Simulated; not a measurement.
The cell is COD entry 5910096, as deposited and not checked against the literature; nothing was relaxed. It is an old determination, and later ones may differ.

Input and log of a run on CaPb3: DFT, PBE, all-electron LAPW, scalar-relativistic.

```yaml
crystal:
  lattice:
    - [4.891, 0.0, 0.0]
    - [0.0, 4.891, 0.0]
    - [0.0, 0.0, 4.891]
  atoms:
    - { symbol: Ca, position: [0.0, 0.0, 0.0] }
    - { symbol: Pb, position: [0.0, 0.5, 0.5] }
    - { symbol: Pb, position: [0.5, 0.0, 0.5] }
    - { symbol: Pb, position: [0.5, 0.5, 0.0] }
kpoints:
  mp_grid: { grid: [8, 8, 8] }
  band_path:
    path:
      - [0.0, 0.0, 0.0]
      - [0.0, 0.5, 0.0]
      - [0.5, 0.5, 0.0]
      - [0.0, 0.0, 0.0]
      - [0.5, 0.5, 0.5]
      - [0.0, 0.5, 0.0]
      - [0.5, 0.5, 0.5]
      - [0.5, 0.5, 0.0]
    npoints: 8
scf:
  occupations: { method: fermi_dirac, width: 0.08 }
hamiltonian:
  xc: pbe
  pseudopotentials: { kind: all_electron, lapw: { basis_error: 0.001 } }
output:
  forces: true
  stress: true
  eigenvalues: true
  populations: true
  dos: { projected: true, de: 0.2, e_range: [-14, 8] }
```

Output:

```
Ca: projections on atomic orbitals take those of the free atom 1s2 2s2 2p6 3s2 3p6 4s2, of charge +0.00 (hamiltonian.pseudopotentials.projection_atoms)
Pb: projections on atomic orbitals take those of the free atom 1s2 2s2 2p6 3s2 3p6 3d10 4s2 4p6 4d10 4f14 5s2 5p6 5d10 6s2 6p2, of charge +0.00 (hamiltonian.pseudopotentials.projection_atoms)
LAPW: plane waves up to 6.462 Å⁻¹, error target 1.0e-3 eV per atom; small_component_spin mean_spin; Ca in spheres of 1.729 Å, 10 of its electrons in bands, Dirac shells []; Pb in spheres of 1.729 Å, 36 of its electrons in bands, Dirac shells []
Engine: dft
Pseudopotentials: kind: all_electron
Pseudopotential: Ca, LAPW, valence charge 10, Koelling and Harmon's equation, gaussian nucleus
Pseudopotential: Pb, LAPW, valence charge 36, Koelling and Harmon's equation, gaussian nucleus
Functional definition: PBE
  parameter kappa = 0.804
  parameter beta = 0.06672455060314922
  exchange = pbe_x(kappa = kappa, mu = beta*pi^2/3)
  correlation = pbe_c(beta = beta)
Crystal: 4 atoms, lattice volume = 117.002 Å³
Basis set: ecut = 159.07543635604083 eV, 515 PW (Γ), exchange–correlation at level 2
Bands: 71, of which v1, the nominal top of the filled ones, is band 59 counted from 1 (58 counted from 0)
Symmetry: 48 space group operations
Space group: Pm-3m (ITA 221), of the structure as read, at distance tolerance 4.9e-5 Å
k-points: 35 of 512
Non-local potential: Ca, projectors of the file, none
Non-local potential: Pb, projectors of the file, none
Initial density: superposition of atomic densities (chi_scale 0.1, normalization cell, long waves kept (reshape's long-wave potential 0.00 eV rms))
Initial wavefunctions: plane waves of lowest kinetic energy (no species holds an atomic orbital)
Functional: x = pbe(κ = 0.804, μ = 0.2195149727645171), c = pbe(β = 0.06672455060314922)
iter 1 solved again at ethr=9.02e-5 eV; its pass at ethr=1.00e-1 eV (dr2=1.06e-1 eV) is discarded
SCF iter   1: F=—  HF=-1722715.665163 eV  |F-HF|=—  |Δ(HF+E_count)|=         —  Δρ=5.55e-3  dr2=1.07e-1  ethr=9.02e-5  ⟨swp⟩=3.0  Hψ=15715  notcnv=0
preconditioner: auto → Kerker (q_TF=auto, 2.732 Å⁻¹)  [metal: Δε(μ)=0.044 eV  Ē_g=17.542 eV  σ=0.080 eV  W_gap=0.14  n_scr=32 (ndim 8)  ℏωp=24.3 eV  f_vac=0.000  D(μ)=1.58/eV (n_scr^D=6)]
SCF iter   2: F=—  HF=-1722715.566628 eV  |F-HF|=—  |Δ(HF+E_count)|=   9.85e-2  Δρ=3.70e-3  dr2=3.22e-2  ethr=9.02e-5  ⟨swp⟩=2.0  Hψ=7802  notcnv=0
SCF iter   3: F=—  HF=-1722715.563145 eV  |F-HF|=—  |Δ(HF+E_count)|=   3.48e-3  Δρ=2.80e-3  dr2=1.92e-2  ethr=2.73e-5  ⟨swp⟩=2.0  Hψ=7530  notcnv=0
SCF iter   4: F=—  HF=-1722715.564066 eV  |F-HF|=—  |Δ(HF+E_count)|=         —  Δρ=1.60e-3  dr2=6.91e-3  ethr=1.63e-5  ⟨swp⟩=2.0  Hψ=7487  notcnv=0
the basis was enlarged: its passes take 83.0 KiB over the memory plan, 1 of 1 planned eigensolver slots
SCF iter   5: F=—  HF=-1722715.562650 eV  |F-HF|=—  |Δ(HF+E_count)|=   1.42e-3  Δρ=7.69e-4  dr2=1.75e-3  ethr=5.86e-6  ⟨swp⟩=2.0  Hψ=7531  notcnv=0
iter 6 solved again at ethr=8.16e-8 eV; its pass at ethr=1.48e-6 eV (dr2=9.62e-5 eV) is discarded
SCF iter   6: F=—  HF=-1722715.562496 eV  |F-HF|=—  |Δ(HF+E_count)|=   1.54e-4  Δρ=2.16e-4  dr2=9.63e-5  ethr=8.16e-8  ⟨swp⟩=2.0  Hψ=12631  notcnv=0
SCF iter   7: F=—  HF=-1722715.562485 eV  |F-HF|=—  |Δ(HF+E_count)|=   1.10e-5  Δρ=1.13e-4  dr2=2.97e-5  ethr=8.16e-8  ⟨swp⟩=2.1  Hψ=7533  notcnv=0
SCF iter   8: F=—  HF=-1722715.562490 eV  |F-HF|=—  |Δ(HF+E_count)|=   5.86e-6  Δρ=6.20e-5  dr2=1.39e-5  ethr=2.51e-8  ⟨swp⟩=2.3  Hψ=7542  notcnv=0
SCF iter   9: F=—  HF=-1722715.562488 eV  |F-HF|=—  |Δ(HF+E_count)|=   1.92e-6  Δρ=2.28e-5  dr2=2.59e-6  ethr=1.18e-8  ⟨swp⟩=2.6  Hψ=7554  notcnv=0
SCF iter  10: F=—  HF=-1722715.562488 eV  |F-HF|=—  |Δ(HF+E_count)|=   5.68e-7  Δρ=1.21e-5  dr2=6.30e-7  ethr=2.19e-9  ⟨swp⟩=2.0  Hψ=7530  notcnv=0
SCF iter  11: F=-1722715.562488 eV  HF=-1722715.562488 eV  |F-HF|=1.42e-8  |Δ(HF+E_count)|=   1.23e-7  Δρ=2.00e-6  dr2=1.80e-8  ethr=5.34e-10  ⟨swp⟩=2.6  Hψ=7556  notcnv=0
SCF 1 converged in 11 iterations: F = -1722715.562488 eV  dr2 = 1.80e-8
NSCF: frozen V_eff on 57 k-points
SCF converged after 11 iterations
Free energy (F): -1722715.562488 eV
Harris-Foulkes:  -1722715.562488 eV  (|F-HF|=1.42e-8)
Internal energy: -1722715.529165 eV  (E = F + TS)
E sigma→0 (E₀):  -1722715.545826 eV
Entropy (-TS):   -0.033323 eV (-8.331 meV/atom)
Fermi energy:    14.327835 eV
--- Per-component energies (eV) ---
  E_band       = -6802.188542
  E_kinetic    = 1983573.894542
  E_xc         = -32727.854429
  E_electrostatic = -3673561.569277  (all electrons and nuclei)
  E_smearing   = -0.033323  (= −TS)
  E_closure    = 0.000000  (closes the sum)
  E_atoms      = -1722701.690642  (free atoms, spherical and without spin; not in F)
  Σ components = -1722715.562488   (vs F -1722715.562488, Δ=0.00e0)
  Basis errors (estimates in eV, not in F): energy 2.0e-4 per atom: plane waves 1.6e-4 (7.8e-5 summed), levels above the bands 1.7e-40, relativity 3.4e-8, radial functions 4.5e-5, core shells 5.1e-9; eigenvalues (radial functions only) 1.4e-6; not estimated: angular momenta, meshes, grids; target (lapw.basis_error) 1.0e-3; muffin-tin radii Ca 1.729 Å, Pb 1.729 Å
--- Forces (eV/Å), atoms counted from 1 ---
  atom   1  Ca    -0.00000000     0.00000000     0.00000000
  atom   2  Pb    -0.00000000    -0.00000000     0.00000000
  atom   3  Pb    -0.00000000     0.00000000     0.00000000
  atom   4  Pb    -0.00000000     0.00000000     0.00000000
  max |Σ_I F_I| component: 2.36e-30 eV/Å
--- Stress (GPa, compression-positive) ---
        1.882356      -0.000000       0.000000
       -0.000000       1.882356       0.000000
        0.000000       0.000000       1.882356
  P = ⅓ Tr σ = 1.8824 GPa (18.824 kbar)
--- Band table (eV; the first three rows and the last of 35) ---
  k-point 0: bands = ["-125.2152", "-125.2151", "-125.2151", "-114.2559", "-114.2559", "-114.2559", "-114.2530", "-114.2530", "-114.2530", "-114.2530", "-114.2530", "-114.2530", "-114.2458", "-114.2458", "-114.2458", "-114.2439", "-114.2439", "-114.2439", "-114.2345", "-114.2345", "-114.2345", "-114.2345", "-114.2345", "-114.2345", "-67.0660", "-67.0660", "-67.0660", "-67.0383", "-67.0383", "-67.0383", "-67.0381", "-67.0381", "-67.0381", "-27.2369", "-8.2633", "-8.2633", "-8.2633", "-2.7790", "-2.7790", "-2.7790", "-2.7622", "-2.6226", "-2.6226", "-2.5230", "-2.5230", "-2.5230", "-2.4631", "-2.4631", "-2.3473", "-2.3220", "-2.3220", "-2.3220", "3.1434", "7.6653", "7.6653", "11.7269", "11.7269", "11.7269", "16.1597", "16.4989", "16.4989", "16.4989", "16.7881", "16.7881", "16.9758", "16.9758", "16.9758", "18.7183", "18.7183", "18.7183", "22.3965"]
  k-point 1: bands = ["-125.2152", "-125.2151", "-125.2151", "-114.2559", "-114.2559", "-114.2559", "-114.2530", "-114.2530", "-114.2530", "-114.2530", "-114.2530", "-114.2530", "-114.2458", "-114.2458", "-114.2458", "-114.2439", "-114.2439", "-114.2439", "-114.2345", "-114.2345", "-114.2345", "-114.2345", "-114.2345", "-114.2345", "-67.0660", "-67.0660", "-67.0659", "-67.0383", "-67.0383", "-67.0383", "-67.0381", "-67.0381", "-67.0381", "-27.2369", "-8.2653", "-8.2636", "-8.2636", "-2.7764", "-2.7635", "-2.7635", "-2.7512", "-2.6204", "-2.6127", "-2.5257", "-2.5224", "-2.5224", "-2.4717", "-2.4628", "-2.3556", "-2.3402", "-2.3402", "-2.3220", "3.2387", "7.3157", "7.6946", "11.8122", "11.8122", "12.0288", "15.4265", "15.9037", "15.9037", "16.4645", "16.8287", "16.9832", "17.6355", "17.6355", "17.9305", "18.1820", "18.4949", "18.4949", "22.4971"]
  k-point 2: bands = ["-125.2151", "-125.2151", "-125.2151", "-114.2559", "-114.2559", "-114.2559", "-114.2530", "-114.2530", "-114.2530", "-114.2530", "-114.2530", "-114.2530", "-114.2458", "-114.2458", "-114.2458", "-114.2439", "-114.2439", "-114.2439", "-114.2345", "-114.2345", "-114.2345", "-114.2345", "-114.2345", "-114.2345", "-67.0659", "-67.0659", "-67.0659", "-67.0383", "-67.0383", "-67.0383", "-67.0382", "-67.0382", "-67.0381", "-27.2368", "-8.2699", "-8.2642", "-8.2642", "-2.7697", "-2.7213", "-2.7191", "-2.7191", "-2.6148", "-2.5854", "-2.5324", "-2.5215", "-2.5215", "-2.4961", "-2.4624", "-2.3907", "-2.3907", "-2.3788", "-2.3219", "3.5174", "6.5460", "7.7691", "12.0465", "12.0465", "12.6772", "14.4485", "15.2153", "15.2153", "16.5858", "17.0014", "17.4059", "17.5041", "17.8859", "17.8859", "18.6936", "18.6936", "19.0210", "22.0156"]
  k-point 34: bands = ["-125.2151", "-125.2151", "-125.2151", "-114.2559", "-114.2559", "-114.2559", "-114.2530", "-114.2530", "-114.2530", "-114.2530", "-114.2530", "-114.2530", "-114.2458", "-114.2458", "-114.2458", "-114.2439", "-114.2439", "-114.2439", "-114.2345", "-114.2345", "-114.2345", "-114.2345", "-114.2345", "-114.2345", "-67.0680", "-67.0648", "-67.0648", "-67.0393", "-67.0393", "-67.0393", "-67.0372", "-67.0372", "-67.0372", "-27.2363", "-8.2702", "-8.2702", "-8.2702", "-2.6840", "-2.6840", "-2.6840", "-2.6677", "-2.6423", "-2.6423", "-2.6423", "-2.4979", "-2.4979", "-2.4979", "-2.4851", "-2.4851", "-2.3489", "-2.3489", "-2.3489", "6.1370", "6.1370", "6.1370", "10.0116", "11.1057", "11.1057", "11.1057", "15.6380", "17.6803", "17.6803", "17.8961", "17.8961", "17.8961", "20.1910", "20.1910", "20.2432", "20.2432", "20.2432", "23.6917"]
--- Löwdin populations: 4 sites ---
  site symbol       q [e]
     0     Ca     18.3492
     1     Pb     82.4342
     2     Pb     82.4342
     3     Pb     82.4342
  spilling = 0.001309 (of n_electrons = 266.000000)
```

Timing: the run behind this (4 atoms in its input) took 81 s of wall time on one thread (processor not recorded). The program was a development build.
